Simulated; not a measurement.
CrBr2:

```
Br Cr
1.0
     3.74467   -1.83106    0.00000
     3.74467    1.83106    0.00000
    -0.72685    0.00000    6.46595
Br Cr
2 1
Direct
  0.35423 0.35423 0.76677
  0.64577 0.64577 0.23323
  0.00000 0.00000 0.00000
```

The cell is a database's computed one.

Base run:

* Program: an electronic-structure code
* Functional: revPBE
* Potentials or basis: built-in PAW
* Cutoff: 420 eV (not typed: the program's choice for these potentials)
* k mesh: 8 × 8 × 4
* Occupations: fermi-dirac, width 0.05 eV
* Spin: collinear spin, ferromagnetic start
* Starting moments: [0.0, 0.0, 3.0] μB

Its results: band gap on the k mesh 0.56 eV, indirect (least direct gap 0.75 eV); pressure 1.2 GPa; net moment 4.00 μB per cell; site moments Br -0.02; Cr +3.52 μB; largest force 0.034 eV/Å.

**Question.** After a change of settings the same cell gave: band gap on the k mesh 0.56 eV, indirect (least direct gap 0.74 eV); pressure 2.0 GPa; net moment 4.00 μB per cell; site moments Br +0.00; Cr +3.50 μB; largest force 0.122 eV/Å. Which change was it?
A. functional from revPBE to LDA; occupations from fermi-dirac, width 0.05 eV to gaussian, width 0.02 eV
B. functional from revPBE to PBEsol; occupations from fermi-dirac, width 0.05 eV to gaussian, width 0.1 eV
C. functional from revPBE to BLYP

**Answer.** C.

Caveats: this functional lacks dispersion, which binds the layers, so the pressure and a relaxed spacing across them are unreliable; the PAW data sets come from PBE, with cores solved anew for the run's functional, which leaves a small shift of forces and pressure.

Runs at the PBE level aren't shown here.

Run times: 5 timed runs behind this (inputs of 3 atoms) needed 6.5 s to 2 min of wall time each (median 54 s), on 2 threads of AMD EPYC 7571 or Intel Xeon Platinum 8375C (Ice Lake). Of these: PBEsol single point, 6.5 s; LDA single point, 7.6 s; BLYP band structure, 54 s; revPBE band structure, 55 s. This isn't a like-for-like benchmark. The hosts were shared, and the program was a development build.
